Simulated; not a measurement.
Theory: DFT PBE, scalar-relativistic, plane waves, PAW. Settings: cutoff 420 eV, Γ-centred meshes spaced at most about 0.3 Å⁻¹, and about 0.25 Å⁻¹ or finer for metals (2π included), Gaussian smearing. No spin polarisation in the final relaxations.

All energies are static (0 K, no zero-point motion).

Two relaxed structures of SiTe₂:

A.

```
Si Te
1.0
     5.20388    0.00000    0.00000
     0.00000    5.20388    0.00000
     0.00000    0.00000    6.26225
Si Te
2 4
Direct
  0.00000 0.00000 0.50000
  0.50000 0.50000 0.00000
  0.00000 0.50000 0.84264
  0.50000 0.00000 0.15736
  0.50000 0.00000 0.65736
  0.00000 0.50000 0.34264
```

B.

```
Si Te
1.0
     3.66971   -4.56645    0.00000
     3.66971    4.56645    0.00000
     0.00000    0.00000    2.84105
Si Te
1 2
Direct
  0.00000 0.00000 0.00000
  0.70472 0.29528 0.00000
  0.29528 0.70472 0.00000
```

Problem. Which is lower in energy, and by how much?

Solution. A is lower, by 216 meV/atom. A has space group P4_2/nmc (No. 137), 28.3 Å³/atom and no gap on its mesh; B has space group Cmmm (No. 65), 31.7 Å³/atom and no gap. Counting Te atoms around Si (those within 1.25 times the shortest such distance or 1.15 times the sum of covalent radii; a plus sign parts nearer from farther groups), A has Si 4+4 and B has Si 2. B holds Te–Te chains (shortest 2.84 Å); in A the shortest Te–Te distance is 3.13 Å, near bonding range too. Even the lower one lies +0.31 eV/atom against the reference forms of the elements (uncorrected), so neither is stable at this level. In A, around Si lie 4 Te at 2.78 Å and 4 Te at 3.37 Å; around Te lie 2 Si at 2.78 Å, 2 Te at 3.13 Å and 2 Si at 3.37 Å. In B, around Si lie 2 Te at 2.70 Å and 2 Si at 2.84 Å; Te has 1 Si at 2.70 Å and 2 Te at 2.84 Å. Both come from invented guesses. A third cell relaxed alike, in P-3m1 (a Materials Project cell), lies 263 meV/atom below the lower of the two. The part of the Crystallography Open Database at hand lists SiTe2 in space group No. 164; sharing a group (P-3m1) doesn't make a cell the listed structure.

No dispersion correction is applied, so the spacing and binding between layers, chains or molecules are poorly described (Cmmm), and this can change margins and order among such cells. Spin–orbit coupling, which can matter for Te, is left out. Cells relaxed within their symmetry can be saddle points.

Timing: 3 of the runs behind this (PBE cell relaxation; inputs of 3 to 6 atoms) took 2.6 to 3.8 min of wall time each, on one thread of Intel Xeon Platinum 8259CL (Skylake/Cascade Lake). Launch command: `dft run input.yaml --threads 1 --pin off --max-ram 2560MiB --backend cpu --events-out ev --progress --plain --runs-dir out`. The hosts were shared, and the program was a development build.
